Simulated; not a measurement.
## InAg: what symmetry allows forces and stress to be

```xyz
2
Lattice="3.4198 0.2079 0.2079 0.2079 3.4198 0.2079 0.2079 0.2079 3.4198" Properties=species:S:1:pos:R:3 pbc="T T T"
In    1.9561    1.9561    1.9561
Ag   -0.0383   -0.0383   -0.0383
```

These are results of an electronic-structure code, DFT PBE, scalar-relativistic, plane waves, PAW, not measurements.

Plane waves to 420 eV, a k mesh through Γ of 12×12×12 on the computed 2-atom cell and Gaussian smearing (0.10 eV); no spin polarisation.

This distorted cell has space group R3m, with 6 operations.

Problem. Without a calculation: in which directions can each atom feel a force?

Solution. A force must be left unchanged by every operation that keeps its atom in place, so it lies in the space that those operations leave fixed. Atoms that the group maps onto each other feel forces of one size.
```json
{"atom": "In1", "site symmetry": "3m", "operations at the site": "6", "equivalent to atom": "1", "allowed force (Cartesian)": "along (0.58, 0.58, 0.58)"}
{"atom": "Ag2", "site symmetry": "3m", "operations at the site": "6", "equivalent to atom": "2", "allowed force (Cartesian)": "along (0.58, 0.58, 0.58)"}
```

That leaves 2 independent force components of 6, tied by 1 condition that the forces sum to zero, so 1 remains. A relaxation in this cell that keeps the symmetry moves the atoms in these directions alone.

Problem. And the stress tensor?

Solution. It must be invariant under the point group, which leaves 2 independent components: xx = yy, xx = zz, yy = zz, yz = xz, yz = xy, xz = xy.

Problem. Do the computed values obey this?

Solution. Yes. Forces (eV/Å):
```
In1 -0.101 -0.101 -0.101
Ag2  0.101  0.101  0.101
```

Stress (GPa, compression positive, xx yy zz yz xz xy): 8.21 8.21 8.21 -1.73 -1.73 -1.73. The program imposes the same operations on density, forces and stress, so this confirms the analysis and is no independent test of the calculation.

Time and hardware: the PBE single point behind this (2 atoms in its input) took 14 s of wall time on one thread (processor not recorded). The program was a development build.
